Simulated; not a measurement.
VSe2:

```xyz
3
Lattice="3.3550 0.0000 0.0000 -1.6775 2.9055 0.0000 0.0000 0.0000 6.1340" Properties=species:S:1:pos:R:3 pbc="T T T"
Se    1.6775    0.9685    4.6005
Se    0.0000    1.9370    1.5335
V     0.0000    0.0000    0.0000
```

Base run:

- Program: an electronic-structure code
- Functional: PBE
- Potentials or basis: built-in PAW
- Cutoff: 420 eV (not typed: the program's choice for these potentials)
- k mesh: 8 × 8 × 4
- Occupations: fermi-dirac, width 0.05 eV
- Spin: collinear spin, ferromagnetic start
- Starting moments: [0.0, 0.0, 2.5] μB
- Fixed moment: 2.5 μB

Its results: pressure 7.9 GPa; site moments Se +0.18; V +1.58 μB; largest force 0.804 eV/Å.

The run is repeated on the same cell with these changes: fixed moment from 2.5 μB to 2 μB; moments at the start from [0.0, 0.0, 2.5] to [0.0, 0.0, 2.0]. What comes out?

Pressure 6.4 GPa; site moments Se +0.08; V +1.43 μB; largest force 0.689 eV/Å.

Caveats: this functional lacks dispersion, which binds the layers, so the pressure and a relaxed spacing across them are unreliable; the total moment is fixed, so each spin has its own Fermi level; the thresholds are loose for stress.

Timing: of two timed runs behind this (PBE single point; inputs of 3 atoms), the shorter took 5 s of wall time and the longer 7 s, on 2 threads of Arm Neoverse V1. The hosts were shared, so the times are rough. The program was a development build.
